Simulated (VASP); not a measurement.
# ZrO2 (Fm-3m) in VASP: a series of runs

The runs below take ZrO2 through relaxation of cell and atoms, single point, with PBEsol.

Everything below comes from runs of VASP 6.6.1. Logs are shortened: lines on timing, memory, paths and dates and some standing lists are left out, and cuts for length are marked.

## 1. Starting point

The structure is cubic, space group Fm-3m (No. 225). The conventional cell has a = 5.090 Å, b = 5.090 Å, c = 5.090 Å, α = 90.00°, β = 90.00°, γ = 90.00°. Zr (site symmetry m-3m) is surrounded by 8 O at 2.20 Å. O (site symmetry -43m) is surrounded by 4 Zr at 2.20 Å.

Measurements of this composition are mostly on another form, of space group No. 14.

## 2. Relaxation of cell and atoms, PBEsol

INCAR

```
PREC = Accurate
ENCUT = 600
EDIFF = 1E-7
ISMEAR = 0
SIGMA = 0.02
LREAL = F
LASPH = T
NELM = 80
ALGO = Normal
ISIF = 3
LWAVE = F
LCHARG = F
GGA = PS
IBRION = 2
NSW = 90
EDIFFG = -0.005
```

KPOINTS

```
regular mesh
0
Gamma
  4 4 4
```

POSCAR

```
ZrO2
1.0
    0.0000000000      2.5450727100      2.5450727100
    2.5450727100      0.0000000000      2.5450727100
    2.5450727100      2.5450727100      0.0000000000
Zr O
1 2
Direct
    0.0000000000      0.0000000000      0.0000000000
    0.2500000000      0.2500000000      0.2500000000
    0.7500000000      0.7500000000      0.7500000000
```

Potentials or basis: VASP PAW PBE potentials, release 64 (Zr_sv, O).

On the command line:

```
> cat potpaw_PBE.64/Zr_sv/POTCAR potpaw_PBE.64/O/POTCAR > POTCAR
> mpirun -np 1 vasp_std > vasp.out
```

OUTCAR:

```text
PREC = Accurate
   ENCUT = 600
   EDIFF = 1E-7
   ISMEAR = 0
   LREAL = F
   LASPH = T
   NELM = 80
   ISIF = 3
   GGA = PS
   IBRION = 2
   NSW = 90
   EDIFFG = -0.005

 ion  position               nearest neighbor table
   1  0.000  0.000  0.000-   3 2.20   3 2.20   3 2.20   2 2.20   3 2.20   2 2.20   2 2.20   2 2.20

   2  0.250  0.250  0.250-   1 2.20   1 2.20   1 2.20   1 2.20
   3  0.750  0.750  0.750-   1 2.20   1 2.20   1 2.20   1 2.20

  LATTYP: Found a face centered cubic cell.
 ALAT       =     5.0901454200

  Lattice vectors:

 A1 = (   0.0000000000,   2.5450727100,   2.5450727100)
 A2 = (   2.5450727100,   0.0000000000,   2.5450727100)
 A3 = (   2.5450727100,   2.5450727100,   0.0000000000)

Analysis of symmetry for initial positions (statically):
=====================================================================
 Subroutine PRICEL returns:
 Original cell was already a primitive cell.

 Routine SETGRP: Setting up the symmetry group for a
 face centered cubic supercell.

 Subroutine GETGRP returns: Found 48 space group operations
 (whereof 48 operations were pure point group operations)
 out of a pool of 48 trial point group operations.

The static configuration has the point symmetry O_h .

Analysis of symmetry for dynamics (positions and initial velocities):
=====================================================================
 Subroutine PRICEL returns:
 Original cell was already a primitive cell.

 Routine SETGRP: Setting up the symmetry group for a
 face centered cubic supercell.

 Subroutine GETGRP returns: Found 48 space group operations
 (whereof 48 operations were pure point group operations)
 out of a pool of 48 trial point group operations.

The dynamic configuration has the point symmetry O_h .

 Subroutine INISYM returns: Found 48 space group operations
 (whereof 48 operations are pure point group operations),
 and found     1 'primitive' translations

----------------------------------------------------------------------------------------

                                     Primitive cell

  volume of cell :      32.9709

  direct lattice vectors                    reciprocal lattice vectors
     0.000000000  2.545072710  2.545072710    -0.196458041  0.196458041  0.196458041
     2.545072710  0.000000000  2.545072710     0.196458041 -0.196458041  0.196458041
     2.545072710  2.545072710  0.000000000     0.196458041  0.196458041 -0.196458041

  length of vectors
     3.599276344  3.599276344  3.599276344     0.340275309  0.340275309  0.340275309

  position of ions in fractional coordinates (direct lattice)
     0.000000000  0.000000000  0.000000000
     0.250000000  0.250000000  0.250000000
     0.750000000  0.750000000  0.750000000

  ion indices of the primitive-cell ions
   primitive index   ion index
                 1           1
                 2           2
                 3           3

----------------------------------------------------------------------------------------

 KPOINTS: regular mesh

Automatic generation of k-mesh.
 Grid dimensions read from file:
 generate k-points for:    4    4    4

 Generating k-lattice:

  Cartesian coordinates                     Fractional coordinates (reciprocal lattice)
    -0.049114510  0.049114510  0.049114510     0.250000000  0.000000000  0.000000000
     0.049114510 -0.049114510  0.049114510     0.000000000  0.250000000  0.000000000
     0.049114510  0.049114510 -0.049114510     0.000000000  0.000000000  0.250000000

  Length of vectors
     0.085068827  0.085068827  0.085068827

  Shift w.r.t. Gamma in fractional coordinates (k-lattice)
     0.000000000  0.000000000  0.000000000

 Subroutine IBZKPT returns following result:
 ===========================================

 Found      8 irreducible k-points:

 Following reciprocal coordinates:
            Coordinates               Weight
  0.000000  0.000000  0.000000      1.000000
  0.250000  0.000000  0.000000      8.000000
  0.500000  0.000000  0.000000      4.000000
  0.250000  0.250000  0.000000      6.000000
  0.500000  0.250000  0.000000     24.000000
 -0.250000  0.250000  0.000000     12.000000
  0.500000  0.500000  0.000000      3.000000
 -0.250000  0.500000  0.250000      6.000000
   k-points           NKPTS =      8   k-points in BZ     NKDIM =      8   number of bands    NBANDS=     16
   number of dos      NEDOS =    301   number of ions     NIONS =      3
   total plane-waves  NPLWV =  27000
   dimension x,y,z NGX =    30 NGY =   30 NGZ =   30
   dimension x,y,z NGXF=    60 NGYF=   60 NGZF=   60
   ions per type =               1   2
   NGX,Y,Z   is equivalent  to a cutoff of  13.86, 13.86, 13.86 a.u.
   NGXF,Y,Z  is equivalent  to a cutoff of  27.71, 27.71, 27.71 a.u.
 SYSTEM =  unknown system
   PREC   = accura    normal or accurate (medium, high low for compatibility)
   ISTART =      0    job   : 0-new  1-cont  2-samecut
   ICHARG =      2    charge: 1-file 2-atom 10-const
   ISPIN  =      1    spin polarized calculation?
   LNONCOLLINEAR =      F non collinear calculations
   LSORBIT =      F    spin-orbit coupling
   LASPH  =      T    aspherical Exc in radial PAW
   ENCUT  =  600.0 eV  44.10 Ry    6.64 a.u.   7.19  7.19  7.19*2*pi/ulx,y,z
   NELM   =     80;   NELMIN=  2; NELMDL= -5     # of ELM steps
   EDIFF  = 0.1E-06   stopping-criterion for ELM
   LREAL  =      F    real-space projection
   EDIFFG = -.5E-02   stopping-criterion for IOM
   NSW    =     90    number of steps for IOM
   IBRION =      2    ionic relax: 0-MD 1-quasi-New 2-CG
   NFREE  =      1    steps in history (QN), initial steepest desc. (CG)
   ISIF   =      3    stress and relaxation
   ISYM   =      2    0-nonsym 1-usesym 2-fastsym
   POTIM  = 0.5000    time-step for ionic-motion
   TEBEG  =    0.0;   TEEND  =   0.0 temperature during run
   PSTRESS=    0.0 pullay stress
   NELECT =      24.0000    total number of electrons
   NUPDOWN=      -1.0000    fix difference up-down
   EMIN   =  10.00;   EMAX   =-10.00  energy-range for DOS
   EFERMI =   0.00;   METHOD = LEGACY
   ISMEAR =     0;   SIGMA  =   0.02  broadening in eV -4-tet -1-fermi 0-gaus
   EFERMI_NEDOS =   21; number of points for ismear=-14 and -15
   IALGO  =     38    algorithm
   IMIX   =      4    mixing-type and parameters
     AMIX     =   0.40;   BMIX     =  1.00
     AMIX_MAG =   1.60;   BMIX_MAG =  1.00
  volume/ion in A,a.u.               =      10.99        74.17
  Fermi-wavevector in a.u.,A,eV,Ry     =   1.472657  2.782919 29.507224  2.168720
  Thomas-Fermi vector in A             =   2.587645
   LORBIT       =      0    0 simple, 1 ext, 2 COOP (PROOUT), +10 PAW based schemes
   GGA     = PS    functional components
   LHFCALC =     F    Hartree Fock is set to
   AEXX    =    0.0000 exact exchange contribution
   IVDW    =     0    specifies the selected vdW correction
   LEPSILON=     F    determine dielectric tensor
   LRPA    =     F    only Hartree local field effects (RPA)
 conjugate gradient relaxation of ions
 non-spin polarized calculation
 Gauss-broadening in eV      SIGMA  =   0.02
  energy-cutoff  :      600.00
  volume of cell :       32.97
 maximum number of plane-waves:      1124
 NGX is ok and might be reduce to    30
   NGX = 15   NGY = 15   NGZ = 15

--------------------------------------- Ionic step        1  -------------------------------------------

 number of electron      23.9999995 magnetization

 Free energy of the ion-electron system (eV)
  ---------------------------------------------------
  ext. energy  EPLUGINS =         0.00000000
  ---------------------------------------------------
  free energy    TOTEN  =       -29.92498898 eV

  energy without entropy =      -29.92498898  energy(sigma->0) =      -29.92498898

------------------------ aborting loop because EDIFF is reached ----------------------------------------

  FORCE on cell =-STRESS in cart. coord.  units (eV):
  Direction    XX          YY          ZZ          XY          YZ          ZX
  --------------------------------------------------------------------------------------
  -------------------------------------------------------------------------------------
  Total       -0.7353339     -0.7353339     -0.7353339      0.0000000     -0.0000000      0.0000000
  in kB      -35.7325991    -35.7325991    -35.7325991      0.0000000     -0.0000000      0.0000000
  external PRESSURE =     -35.7325991 kB  Pullay stress =       0.0000000 kB

 VOLUME and BASIS-vectors are now :
 -----------------------------------------------------------------------------
  energy-cutoff  :      600.00
  volume of cell :       32.97
      direct lattice vectors                 reciprocal lattice vectors
     0.000000000  2.545072710  2.545072710    -0.196458041  0.196458041  0.196458041
     2.545072710  0.000000000  2.545072710     0.196458041 -0.196458041  0.196458041
     2.545072710  2.545072710  0.000000000     0.196458041  0.196458041 -0.196458041

 POSITION                                       TOTAL-FORCE (eV/Angst)
 -----------------------------------------------------------------------------------
      0.00000      0.00000      0.00000         0.000000     -0.000000     -0.000000
      1.27254      1.27254      1.27254         0.000000      0.000000      0.000000
      3.81761      3.81761      3.81761        -0.000000     -0.000000     -0.000000
 -----------------------------------------------------------------------------------
    total drift:                                0.000000     -0.000000      0.000000

  FREE ENERGIE OF THE ION-ELECTRON SYSTEM (eV)
  ---------------------------------------------------
  free  energy   TOTEN  =       -29.9249889835 eV
[... 17 lines left out ...]
 VOLUME and BASIS-vectors are now :
 -----------------------------------------------------------------------------
  energy-cutoff  :      600.00
  volume of cell :       31.82
      direct lattice vectors                 reciprocal lattice vectors
     0.000000000  2.514977683  2.514977683    -0.198808921  0.198808921  0.198808921
     2.514977683 -0.000000000  2.514977683     0.198808921 -0.198808921  0.198808921
     2.514977683  2.514977683  0.000000000     0.198808921  0.198808921 -0.198808921

 POSITION                                       TOTAL-FORCE (eV/Angst)
 -----------------------------------------------------------------------------------
      0.00000      2.51498      2.51498        -0.000000     -0.000000      0.000000
      1.25749      1.25749      1.25749         0.000000     -0.000000      0.000000
      3.77247      3.77247      3.77247        -0.000000      0.000000     -0.000000
 -----------------------------------------------------------------------------------
    total drift:                                0.000000      0.000000      0.000000

  FREE ENERGIE OF THE ION-ELECTRON SYSTEM (eV)
  ---------------------------------------------------
  free  energy   TOTEN  =       -29.9185912789 eV

  energy  without entropy=      -29.9185912789  energy(sigma->0) =      -29.91859128

--------------------------------------- Ionic step        3  -------------------------------------------

 number of electron      23.9999997 magnetization

 Free energy of the ion-electron system (eV)
  ---------------------------------------------------
  ext. energy  EPLUGINS =         0.00000000
  ---------------------------------------------------
  free energy    TOTEN  =       -29.93035095 eV

  energy without entropy =      -29.93035095  energy(sigma->0) =      -29.93035095

 E-fermi :   7.5057     XC(G=0): -12.1340

 val. band max:        7.2503466879   @ k =   0.5000   0.5000   0.0000
 cond. band min:      10.5702718004   @ k =   0.0000   0.0000   0.0000
 fundamental gap:      3.3199251125
 Fermi energy:         7.5056926971

 k-point     1 :       0.0000    0.0000    0.0000
  band No.  band energies     occupation
      1     -40.6335      2.00000
      2     -18.4969      2.00000
      3     -18.4969      2.00000
      4     -18.4969      2.00000
      5     -10.9579      2.00000
      6      -8.2934      2.00000
[... 8 lines left out ...]
     15      13.7290      0.00000
     16      16.8261      0.00000

 k-point     2 :       0.2500    0.0000    0.0000
  band No.  band energies     occupation
      1     -40.6077      2.00000
      2     -18.8949      2.00000
      3     -18.5354      2.00000
      4     -18.5354      2.00000
      5     -10.2366      2.00000
      6      -8.7476      2.00000
[... 8 lines left out ...]
     15      14.0767      0.00000
     16      16.1399      0.00000
[... 125 lines left out ...]
 VOLUME and BASIS-vectors are now :
 -----------------------------------------------------------------------------
  energy-cutoff  :      600.00
  volume of cell :       32.50
      direct lattice vectors                 reciprocal lattice vectors
     0.000000000  2.532859732  2.532859732    -0.197405326  0.197405326  0.197405326
     2.532859732 -0.000000000  2.532859732     0.197405326 -0.197405326  0.197405326
     2.532859732  2.532859732  0.000000000     0.197405326  0.197405326 -0.197405326

 POSITION                                       TOTAL-FORCE (eV/Angst)
 -----------------------------------------------------------------------------------
      0.00000      0.00000      0.00000        -0.000000     -0.000000      0.000000
      1.26643      1.26643      1.26643        -0.000000     -0.000000     -0.000000
      3.79929      3.79929      3.79929         0.000000      0.000000      0.000000
 -----------------------------------------------------------------------------------
    total drift:                                0.000000     -0.000000      0.000000

  FREE ENERGIE OF THE ION-ELECTRON SYSTEM (eV)
  ---------------------------------------------------
  free  energy   TOTEN  =       -29.9303509534 eV

  energy  without entropy=      -29.9303509534  energy(sigma->0) =      -29.93035095

 reached required accuracy - stopping structural energy minimisation
```

Wall time 14 s (1 thread of Intel Xeon 6975P-C (Granite Rapids), shared host); peak memory 0.17 GiB.

What came out:

- Free energy: -29.9304 eV
- Relaxed volume: 10.83 Å³/atom
- Relaxed cell: a = 3.582 Å, b = 3.582 Å, c = 3.582 Å, α = 60.00°, β = 60.00°, γ = 60.00°
- Space group after relaxing (to 0.05 Å): Fm-3m (No. 225)
- Energy gained by relaxing: 1.8 meV/atom
- Ionic steps: 3
- Pressure after relaxing: 0.0 GPa
- Band gap on the k mesh: 3.32 eV, indirect (least direct gap 3.76 eV)

Step by step:
```
step  energy change (eV)  largest force (eV/Å)  pressure (GPa)  volume (Å³)
   1              0.0000                0.0000           -3.57        32.97
   2              0.0064                0.0000            5.64        31.82
   3             -0.0054                0.0000           -0.02        32.50
```

Final structure:
```
CELL_PARAMETERS angstrom
0.00000 2.53286 2.53286
2.53286 0.00000 2.53286
2.53286 2.53286 0.00000
ATOMIC_POSITIONS crystal
Zr 0.00000 0.00000 0.00000
O 0.25000 0.25000 0.25000
O 0.75000 0.75000 0.75000
```

Caveat: the k mesh is coarse (spacing up to 0.53 Å⁻¹), so the values aren't converged; the PAW data sets were made with another functional, which shifts forces and pressure a little.

## 3. Single point, PBEsol

INCAR

```
PREC = Accurate
ENCUT = 520
EDIFF = 1E-6
ISMEAR = 0
SIGMA = 0.02
LREAL = F
LASPH = T
NELM = 80
ALGO = Normal
ISIF = 2
LWAVE = F
LCHARG = F
GGA = PS
NBANDS = 19
```

KPOINTS

```
regular mesh
0
Gamma
  8 8 8
```

POSCAR is that of step 2.

Potentials or basis: VASP PAW PBE potentials, release 64 (Zr_sv, O).

On the command line:

```
> cat potpaw_PBE.64/Zr_sv/POTCAR potpaw_PBE.64/O/POTCAR > POTCAR
> mpirun -np 1 vasp_std > vasp.out
```

Wall time 9.5 s (1 thread of Intel Xeon 6975P-C (Granite Rapids), shared host); peak memory 0.16 GiB.

Results (log left out):

| Item | Value |
| --- | --- |
| Free energy | -29.9207 eV |
| Pressure | -3.4 GPa |
| Band gap on the k mesh | 3.28 eV, indirect (least direct gap 3.71 eV) |

Levels at points of the mesh, in eV from the valence-band top:
| k point | band 10 | band 11 | band 12 | band 13 | band 14 | band 15 |
| --- | --- | --- | --- | --- | --- | --- |
| (0.00, 0.00, 0.00) | -0.54 | -0.54 | -0.54 | 3.28 | 3.28 | 6.37 |
| (0.50, 0.00, 0.00) | -2.51 | -1.66 | -1.66 | 3.94 | 3.94 | 6.09 |
| (0.50, 0.50, 0.00) | -1.52 | -1.52 | 0.00 | 3.71 | 4.70 | 5.83 |

Caveat: the PAW data sets were made with another functional, which shifts forces and pressure a little.

## 4. Relaxation of cell and atoms, PBEsol

INCAR

```
PREC = Accurate
ENCUT = 580
EDIFF = 1E-7
ISMEAR = 0
SIGMA = 0.02
LREAL = F
LASPH = T
NELM = 80
ALGO = Normal
ISIF = 3
LWAVE = F
LCHARG = F
GGA = PS
IBRION = 2
NSW = 90
EDIFFG = -0.005
```

KPOINTS is that of step 3.

POSCAR is that of step 3.

On the command line:

```
> cat potpaw_PBE.64/Zr_sv/POTCAR potpaw_PBE.64/O/POTCAR > POTCAR
> mpirun -np 1 vasp_std > vasp.out
```

Run time: 22 s. Hardware: 1 thread of Intel Xeon 6975P-C (Granite Rapids), shared host; peak memory 0.17 GiB.

It converged, with:

```
Free energy                            : -29.9291 eV
Relaxed volume                         : 10.84 Å³/atom
Relaxed cell                           : a = 3.582 Å, b = 3.582 Å, c = 3.582 Å, α = 60.00°, β = 60.00°, γ = 60.00°
Space group after relaxing (to 0.05 Å) : Fm-3m (No. 225)
Energy gained by relaxing              : 1.7 meV/atom
Ionic steps                            : 3
Pressure after relaxing                : 0.0 GPa
Band gap on the k mesh                 : 3.32 eV, indirect (least direct gap 3.75 eV)
```

Step by step:
```tsv
step	energy change (eV)	largest force (eV/Å)	pressure (GPa)	volume (Å³)
1	0.0000	0.0000	-3.51	32.97
2	0.0061	0.0000	5.50	31.84
3	-0.0052	0.0000	-0.02	32.51
```

Final structure:
```
CELL_PARAMETERS angstrom
0.00000 2.53308 2.53308
2.53308 0.00000 2.53308
2.53308 2.53308 0.00000
ATOMIC_POSITIONS crystal
Zr 0.00000 0.00000 0.00000
O 0.25000 0.25000 0.25000
O 0.75000 0.75000 0.75000
```

Levels at points of the mesh, in eV from the valence-band top:
| k point | band 9 | band 10 | band 11 | band 12 | band 13 | band 14 | band 15 | band 16 |
| --- | --- | --- | --- | --- | --- | --- | --- | --- |
| (0.00, 0.00, 0.00) | -5.37 | -0.55 | -0.55 | -0.55 | 3.32 | 3.32 | 6.48 | 9.57 |
| (0.50, 0.00, 0.00) | -2.60 | -2.52 | -1.67 | -1.67 | 3.99 | 3.99 | 6.22 | 8.63 |
| (0.50, 0.50, 0.00) | -3.21 | -1.54 | -1.54 | 0.00 | 3.75 | 4.77 | 5.95 | 7.41 |

Caveat: the PAW data sets were made with another functional, which shifts forces and pressure a little. Expect the measured gap to be larger: semilocal functionals such as PBEsol lack the derivative discontinuity.

## 5. Summary

| task | cell | k mesh | cutoff (eV) | mesh quality | gap on the mesh (eV) | pressure (GPa) | relaxed volume (Å³/atom) |
| --- | --- | --- | --- | --- | --- | --- | --- |
| relaxation of cell and atoms | relaxed | 4 × 4 × 4 | 600 | coarse | 3.32 | 0.0 | 10.83 |
| single point | as given | 8 × 8 × 8 | 520 | not flagged | 3.28 | -3.4 | - |
| relaxation of cell and atoms | relaxed | 8 × 8 × 8 | 580 | not flagged | 3.32 | 0.0 | 10.84 |

Alike in all rows: level PBEsol; potentials or basis VASP PAW PBE potentials, release 64 (Zr_sv, O); no spin polarisation; smearing gaussian 0.02 eV.

Caveats: some runs use coarse meshes; the PAW data sets were made with another functional, which shifts forces and pressure a little.

Absolute energies hang on the potentials; compare differences alone.
